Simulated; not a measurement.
# IrO2 (Pa-3): a series of runs

One crystal, IrO2, is run at these levels: PBEsol, RPBE; tasks: band structure.

Everything below comes from runs of the program. Logs are shortened: lines on timing, memory, paths and dates and some standing lists are left out, and cuts for length are marked.

## (1) The crystal as given

The structure is cubic, space group Pa-3 (No. 205). The conventional cell has a = 4.903 Å, b = 4.903 Å, c = 4.903 Å, α = 90.00°, β = 90.00°, γ = 90.00°. Ir (site symmetry -3) has 6 O at 2.01 Å as nearest neighbours. O (site symmetry 3) has 3 Ir at 2.01 Å as nearest neighbours.

Measurements of this composition are mostly on another form, of space group No. 136.

## (2) Band structure, PBEsol

Contents of input.yaml:

```yaml
crystal:
  lattice:
    - [4.9033745779, 0.0, 0.0]
    - [0.0, 4.9033745779, 0.0]
    - [0.0, 0.0, 4.9033745779]
  atoms:
    - { symbol: Ir, position: [0.0, 0.0, 0.0] }
    - { symbol: Ir, position: [0.0, 0.5, 0.5] }
    - { symbol: Ir, position: [0.5, 0.0, 0.5] }
    - { symbol: Ir, position: [0.5, 0.5, 0.0] }
    - { symbol: O, position: [0.34986536, 0.34986536, 0.34986536] }
    - { symbol: O, position: [0.65013464, 0.84986536, 0.15013464] }
    - { symbol: O, position: [0.15013464, 0.65013464, 0.84986536] }
    - { symbol: O, position: [0.84986536, 0.15013464, 0.65013464] }
    - { symbol: O, position: [0.65013464, 0.65013464, 0.65013464] }
    - { symbol: O, position: [0.34986536, 0.15013464, 0.84986536] }
    - { symbol: O, position: [0.84986536, 0.34986536, 0.15013464] }
    - { symbol: O, position: [0.15013464, 0.84986536, 0.34986536] }
hamiltonian:
  xc: pbesol
  pseudopotentials: { kind: paw }
kpoints:
  mp_grid: { grid: [6, 6, 6] }
  band_path:
    path:
      - [[0.0, 0.0, 0.0], [0.0, 0.5, 0.0], [0.5, 0.5, 0.0], [0.0, 0.0, 0.0], [0.5, 0.5, 0.5], [0.0, 0.5, 0.0]]
      - [[0.5, 0.5, 0.0], [0.5, 0.5, 0.5]]
    npoints: 10
scf:
  occupations: { method: fermi_dirac, width: 0.05 }
  n_extra_bands: 30
output:
  forces: true
  stress: true
  eigenvalues: true
  fatbands: false
```

Potentials or basis: built-in PAW.

Command:

```bash
> dft run input.yaml --threads 4 --pin off --max-ram 11264MiB --backend cpu --events-out ev --progress --plain --runs-dir out
```

Output:

```text
Warning: RAYON_NUM_THREADS=4 ignored (pool sized by the plan → 4); use --threads N
scf.n_extra_bands = 30 over 58 filled bands (N_el = 116.0): the run solves 88 bands
Engine: dft, aarch64-unknown-linux-gnu
Pseudopotentials: kind: paw
Pseudopotential: Ir, paw, valence charge 17, recommended cutoff 420 eV (normal), Ir.paw
Pseudopotential: O, paw, valence charge 6, recommended cutoff 420 eV (normal), O.paw
Functional definition: PBEsol
  exchange = pbesol_x
  correlation = pbesol_c
Crystal: 12 atoms, lattice volume = 117.892 Å³
Basis set: ecut = 420 eV, 2325 PW (Γ), exchange–correlation on 72×72×72 points (8 copies of the dense FFT grid, shifted against one another)
Bands: 88, of which v1, the nominal top of the filled ones, is band 58 counted from 1 (57 counted from 0)
Symmetry: 24 space group operations
Space group: Pa-3 (ITA 205), of the structure as read, at distance tolerance 4.9e-5 Å
k-points: 24 of 216
Non-local potential: Ir, projectors of the file, l = 0: 3, l = 1: 2, l = 2: 2, l = 3: 1
Non-local potential: O, projectors of the file, l = 0: 2, l = 1: 2, l = 2: 1
PAW form: soft (Blöchl's): semilocal exchange-correlation on the pseudo side does not see the compensation charge
PAW frozen core: Ir, regenerated for the run's functional, and the local potential with it (the file was generated under x = pbe(κ = 0.804, μ = 0.2195149727645171), c = pbe(β = 0.06672455060314922))
PAW frozen core: O, regenerated for the run's functional, and the local potential with it (the file was generated under x = pbe(κ = 0.804, μ = 0.2195149727645171), c = pbe(β = 0.06672455060314922))
PAW one-centre angular grid: Ir, 590 points (default); XC on 64 Gauss nodes
PAW one-centre angular grid: O, 110 points (default); XC on 64 Gauss nodes
Initial density: superposition of atomic densities (neutral atoms: chi_scale 0, normalization atom), corrected by the library's trained network
Initial wavefunctions: pseudopotential atomic-orbital guess
Functional: x = pbesol(κ = 0.804, μ = 0.12345679012345678), c = pbesol(β = 0.046)
SCF iter   1: F=—  HF=-51672.215060 eV  |F-HF|=—  |Δ(HF+E_count)|=         —  Δρ=2.29e-2  dr2=4.77e-1  ethr=1.77e-3  ⟨swp⟩=5.4  Hψ=8194  notcnv=0  defer=109
preconditioner: auto → Kerker (q_TF=auto, 2.721 Å⁻¹)  [metal: Δε(μ)=0.031 eV  Ē_g=16.854 eV  σ=0.050 eV  W_gap=0.15  n_scr=32 (ndim 8)  ℏωp=31.3 eV  f_vac=0.000  D(μ)=10.84/eV (n_scr^D=146)]
SCF iter   2: F=—  HF=-51672.131744 eV  |F-HF|=—  |Δ(HF+E_count)|=   8.33e-2  Δρ=1.10e-2  dr2=1.25e-1  ethr=4.11e-4  ⟨swp⟩=2.0  Hψ=2655  notcnv=0  defer=473
SCF iter   3: F=—  HF=-51672.104981 eV  |F-HF|=—  |Δ(HF+E_count)|=   2.68e-2  Δρ=1.46e-3  dr2=1.55e-3  ethr=1.08e-4  ⟨swp⟩=2.0  Hψ=2778  notcnv=0  defer=473
SCF iter   4: F=—  HF=-51672.104888 eV  |F-HF|=—  |Δ(HF+E_count)|=   9.22e-5  Δρ=2.17e-4  dr2=4.21e-5  ethr=1.33e-6  ⟨swp⟩=2.2  Hψ=2576  notcnv=0  defer=473
SCF iter   5: F=—  HF=-51672.104945 eV  |F-HF|=—  |Δ(HF+E_count)|=   5.66e-5  Δρ=5.90e-5  dr2=2.91e-6  ethr=3.63e-8  ⟨swp⟩=2.0  Hψ=2644  notcnv=0  defer=473
SCF iter   6: F=—  HF=-51672.104946 eV  |F-HF|=—  |Δ(HF+E_count)|=   1.15e-6  Δρ=9.42e-6  dr2=1.19e-7  ethr=2.51e-9  ⟨swp⟩=2.7  Hψ=2703  notcnv=0  defer=473
SCF iter   7: F=-51672.104946 eV  HF=-51672.104946 eV  |F-HF|=1.59e-9  |Δ(HF+E_count)|=   7.28e-9  Δρ=2.16e-6  dr2=6.07e-9  ethr=8.62e-11  ⟨swp⟩=8.9  Hψ=8986  notcnv=0
SCF 1 converged in 7 iterations: F = -51672.104946 eV  dr2 = 6.07e-9
NSCF: frozen V_eff on 62 k-points
SCF converged after 7 iterations
Free energy (F): -51672.104946 eV
Harris-Foulkes:  -51672.104946 eV  (|F-HF|=1.59e-9)
Internal energy: -51672.018537 eV  (E = F + TS)
E sigma→0 (E₀):  -51672.061742 eV
Entropy (-TS):   -0.086409 eV (-7.201 meV/atom)
Fermi energy:    15.951330 eV
--- Per-component energies (eV) ---
  E_band       = -729.150070
  E_kinetic    = 3872.703340
  E_local      = -7707.706183  (includes V_loc(G=0)·N_el)
  E_nonlocal   = 691.872650
  E_hartree    = 2781.234209
  E_xc         = -1635.981880
  E_vxc        = -1930.153081  (∫ρ·V_xc dr)
  E_paw        = -37570.289028  (= ΣΔE_a)
  E_vpaw       = -1218.358523  (= ΣTr[D̂ρ^β])
  E_aug_tail   = 0.020037  (compensation charges beyond the density's cutoff)
  E_ewald      = -12105.215125
  E_core_change = 1.343442  (= ΣΔE_core)
  E_smearing   = -0.086409  (= −TS)
  E_closure    = -0.000000  (closes the sum)
  Σ components = -51672.104946   (vs F -51672.104946, Δ=0.00e0)
--- Forces (eV/Å), atoms counted from 1 ---
  atom   1  Ir     0.00000000    -0.00000000    -0.00000000
  atom   2  Ir     0.00000000    -0.00000000     0.00000000
  atom   3  Ir     0.00000000    -0.00000000     0.00000000
  atom   4  Ir     0.00000000    -0.00000000    -0.00000000
  atom   5  O     -0.04779784    -0.04779784    -0.04779784
  atom   6  O      0.04779784    -0.04779784     0.04779784
  atom   7  O      0.04779784     0.04779784    -0.04779784
  atom   8  O     -0.04779784     0.04779784     0.04779784
  atom   9  O      0.04779784     0.04779784     0.04779784
  atom  10  O     -0.04779784     0.04779784    -0.04779784
  atom  11  O     -0.04779784    -0.04779784     0.04779784
  atom  12  O      0.04779784    -0.04779784    -0.04779784
  max |Σ_I F_I| component: 3.47e-17 eV/Å
--- Stress (GPa, compression-positive) ---
       -7.978152      -0.000000       0.000000
        0.000000      -7.978152       0.000000
        0.000000       0.000000      -7.978152
  P = ⅓ Tr σ = -7.9782 GPa (-79.782 kbar)
--- Band table (eV; the first three rows and the last of 24) ---
  k-point 0: bands = ["-77.3206", "-77.3183", "-77.3183", "-77.3183", "-34.3207", "-34.3207", "-34.3207", "-34.2860", "-34.2860", "-34.2749", "-34.2749", "-34.2749", "-33.9094", "-33.8983", "-33.8983", "-33.8983", "-5.3188", "-3.8341", "-3.8341", "-3.8341", "-3.0438", "-3.0438", "-3.0438", "-2.2114", "6.9162", "6.9162", "6.9162", "7.3247", "7.3247", "7.3247", "8.3004", "8.3004", "9.6848", "9.6848", "9.6848", "10.2620", "10.2620", "10.2623", "10.2623", "10.2623", "12.2495", "12.2495", "12.2495", "12.2781", "12.7668", "13.4138", "13.4138", "13.4138", "13.6858", "13.6858", "13.7661", "13.7661", "13.7661", "14.0477", "14.0477", "14.0477", "14.6840", "16.0842", "16.0842", "16.0842", "17.1043", "17.1043", "17.1043", "20.2527", "20.2527", "20.2783", "20.5310", "20.5310", "20.5310", "25.8385", "25.8385", "25.8385", "26.5280", "26.5280", "26.5280", "26.9355", "26.9355", "26.9355", "28.3943", "28.3943", "28.8699", "31.3524", "31.3524", "31.3524", "33.4553", "33.4553", "33.4553", "34.3167"]
  k-point 1: bands = ["-77.3205", "-77.3184", "-77.3183", "-77.3183", "-34.3183", "-34.3183", "-34.3182", "-34.2883", "-34.2852", "-34.2771", "-34.2769", "-34.2756", "-33.9088", "-33.8992", "-33.8987", "-33.8986", "-5.2106", "-3.8646", "-3.7925", "-3.7637", "-3.1446", "-3.0753", "-3.0729", "-2.3286", "7.0244", "7.0685", "7.1394", "7.4279", "7.4703", "7.5149", "8.2230", "8.3441", "9.0892", "9.3085", "9.5563", "9.7362", "9.9734", "10.6791", "10.7641", "10.9040", "11.6033", "11.9125", "11.9151", "12.0664", "12.5256", "13.1547", "13.2755", "13.5448", "13.7783", "13.8023", "13.8374", "13.8494", "14.0570", "14.1555", "14.4398", "14.5250", "14.7502", "16.0398", "16.0485", "16.1479", "17.1494", "17.2683", "17.2904", "19.9420", "20.1638", "20.3063", "20.3425", "20.4021", "20.7031", "25.2626", "25.6476", "26.0852", "26.2581", "26.6750", "26.6973", "27.1641", "27.1964", "27.3398", "28.2428", "28.6447", "29.0001", "31.2325", "31.4060", "31.6490", "32.5470", "33.5455", "33.6411", "34.0197"]
  k-point 2: bands = ["-77.3200", "-77.3189", "-77.3183", "-77.3183", "-34.3126", "-34.3122", "-34.3119", "-34.2945", "-34.2831", "-34.2826", "-34.2821", "-34.2776", "-33.9070", "-33.9015", "-33.8994", "-33.8993", "-4.9063", "-4.0609", "-3.6847", "-3.6058", "-3.2756", "-3.1573", "-3.1095", "-2.6236", "7.2523", "7.4287", "7.5015", "7.6969", "7.9992", "8.1308", "8.2048", "8.3950", "8.4612", "8.8767", "8.9033", "9.2300", "9.9507", "10.3710", "10.7985", "10.8029", "11.3718", "11.4231", "11.7057", "12.0154", "12.0414", "12.7616", "13.3075", "13.3610", "13.9398", "14.0553", "14.1594", "14.2738", "14.3214", "14.5474", "14.6226", "14.9842", "15.1460", "15.8385", "15.8787", "15.9981", "17.5436", "17.7957", "17.8885", "19.1805", "19.7290", "19.8297", "19.9894", "20.1237", "21.7518", "24.2563", "25.3855", "25.7279", "26.3781", "26.5904", "27.0316", "27.7781", "27.9088", "28.1776", "28.3944", "28.9623", "29.3923", "30.8202", "31.0394", "31.2489", "32.3233", "33.6920", "33.8729", "33.9003"]
  k-point 23: bands = ["-77.3189", "-77.3189", "-77.3189", "-77.3189", "-34.3176", "-34.3176", "-34.3176", "-34.3176", "-34.2729", "-34.2729", "-34.2729", "-34.2729", "-33.9008", "-33.9008", "-33.9008", "-33.9008", "-3.8928", "-3.8928", "-3.8928", "-3.8928", "-3.2409", "-3.2409", "-3.2409", "-3.2409", "7.0801", "7.0801", "7.0801", "7.0801", "7.8081", "7.8081", "7.8081", "7.8081", "10.4525", "10.4525", "10.4525", "10.4525", "11.2555", "11.2555", "11.2555", "11.2555", "11.3174", "11.3174", "11.3174", "11.3174", "12.1385", "12.1385", "12.1385", "12.1385", "13.0000", "13.0000", "13.0000", "13.0000", "14.0319", "14.0319", "14.0319", "14.0319", "16.5863", "16.5863", "16.5863", "16.5863", "17.5747", "17.5747", "17.5747", "17.5747", "20.3690", "20.3690", "20.3690", "20.3690", "25.3419", "25.3419", "25.3419", "25.3419", "25.5714", "25.5714", "25.5714", "25.5714", "30.1324", "30.1324", "30.1324", "30.1324", "31.7484", "31.7484", "31.7484", "31.7484", "32.5283", "32.5283", "32.5283", "32.5283"]
```

Run time: 10 s. Hardware: 4 threads of Arm Neoverse V2, shared host; peak memory 0.67 GiB.

What came out:

```
Free energy            : -51672.1049 eV
Pressure               : -8.0 GPa
Largest force          : 0.083 eV/Å
Band gap on the k mesh : none (metal or under the smearing width)
```

Forces in eV/Å, atoms in the order of the input:
```
Ir   0.000  0.000  0.000
Ir   0.000  0.000  0.000
Ir   0.000  0.000  0.000
Ir   0.000  0.000  0.000
O   -0.048 -0.048 -0.048
O    0.048 -0.048  0.048
O    0.048  0.048 -0.048
O   -0.048  0.048  0.048
O    0.048  0.048  0.048
O   -0.048  0.048 -0.048
O   -0.048 -0.048  0.048
O    0.048 -0.048 -0.048
```

Levels at the corners of the path, in eV from the Fermi level:
| point | band 55 | band 56 | band 57 | band 58 | band 59 | band 60 | band 61 | band 62 |
| --- | --- | --- | --- | --- | --- | --- | --- | --- |
| Γ | -1.90 | -1.90 | -1.27 | 0.13 | 0.13 | 0.13 | 1.15 | 1.15 |
| X | -0.95 | -0.95 | -0.34 | -0.34 | -0.24 | -0.24 | 2.34 | 2.34 |
| M | -1.15 | -1.15 | -0.05 | -0.05 | -0.05 | -0.05 | 2.56 | 2.56 |
| Γ | -1.90 | -1.90 | -1.27 | 0.13 | 0.13 | 0.13 | 1.15 | 1.15 |
| R | -1.92 | -1.92 | 0.63 | 0.63 | 0.63 | 0.63 | 1.62 | 1.62 |
| X | -0.95 | -0.95 | -0.34 | -0.34 | -0.24 | -0.24 | 2.34 | 2.34 |
| M | -1.15 | -1.15 | -0.05 | -0.05 | -0.05 | -0.05 | 2.56 | 2.56 |
| R | -1.92 | -1.92 | 0.63 | 0.63 | 0.63 | 0.63 | 1.62 | 1.62 |

Caveat: the pressure holds a Pulay correction of +0.9 GPa for the finite cutoff; spin-orbit coupling is left out, which moves the levels of the heavy elements; the PAW data sets come from PBE, with cores solved anew for the run's functional, which leaves a small shift of forces and pressure.

## (3) Band structure, RPBE

Changes to input.yaml since step 2:

```diff
@@ -19,3 +19,3 @@
 hamiltonian:
-  xc: pbesol
+  xc: rpbe
   pseudopotentials: { kind: paw }
```

Potentials or basis: built-in PAW.

Command:

```bash
> dft run input.yaml --threads 4 --pin off --max-ram 11264MiB --backend cpu --events-out ev --progress --plain --runs-dir out
```

Run time: 10 s. Hardware: 4 threads of Arm Neoverse V1, shared host; peak memory 0.67 GiB.

Results (log left out):

- Free energy: -52336.4700 eV
- Pressure: 8.6 GPa
- Largest force: 0.022 eV/Å
- Band gap on the k mesh: none (metal or under the smearing width)

Forces on the atoms (eV/Å):
```
Ir   0.000  0.000  0.000
Ir   0.000  0.000  0.000
Ir   0.000  0.000  0.000
Ir   0.000  0.000  0.000
O   -0.012 -0.012 -0.012
O    0.012 -0.012  0.012
O    0.012  0.012 -0.012
O   -0.012  0.012  0.012
O    0.012  0.012  0.012
O   -0.012  0.012 -0.012
O   -0.012 -0.012  0.012
O    0.012 -0.012 -0.012
```

Levels at the corners of the path, in eV from the Fermi level:
| point | band 54 | band 55 | band 56 | band 57 | band 58 | band 59 | band 60 | band 61 | band 62 | band 63 |
| --- | --- | --- | --- | --- | --- | --- | --- | --- | --- | --- |
| Γ | -1.90 | -1.90 | -1.90 | -1.27 | 0.14 | 0.14 | 0.14 | 1.20 | 1.20 | 1.20 |
| X | -1.35 | -0.94 | -0.94 | -0.34 | -0.34 | -0.24 | -0.24 | 2.42 | 2.42 | 2.45 |
| M | -1.14 | -1.14 | -1.14 | -0.05 | -0.05 | -0.05 | -0.05 | 2.63 | 2.63 | 2.63 |
| Γ | -1.90 | -1.90 | -1.90 | -1.27 | 0.14 | 0.14 | 0.14 | 1.20 | 1.20 | 1.20 |
| R | -1.91 | -1.91 | -1.91 | 0.62 | 0.62 | 0.62 | 0.62 | 1.68 | 1.68 | 1.68 |
| X | -1.35 | -0.94 | -0.94 | -0.34 | -0.34 | -0.24 | -0.24 | 2.42 | 2.42 | 2.45 |
| M | -1.14 | -1.14 | -1.14 | -0.05 | -0.05 | -0.05 | -0.05 | 2.63 | 2.63 | 2.63 |
| R | -1.91 | -1.91 | -1.91 | 0.62 | 0.62 | 0.62 | 0.62 | 1.68 | 1.68 | 1.68 |

Caveat: the pressure holds a Pulay correction of +0.8 GPa for the finite cutoff; spin-orbit coupling is left out, which moves the levels of the heavy elements; the PAW data sets come from PBE, with cores solved anew for the run's functional, which leaves a small shift of forces and pressure.
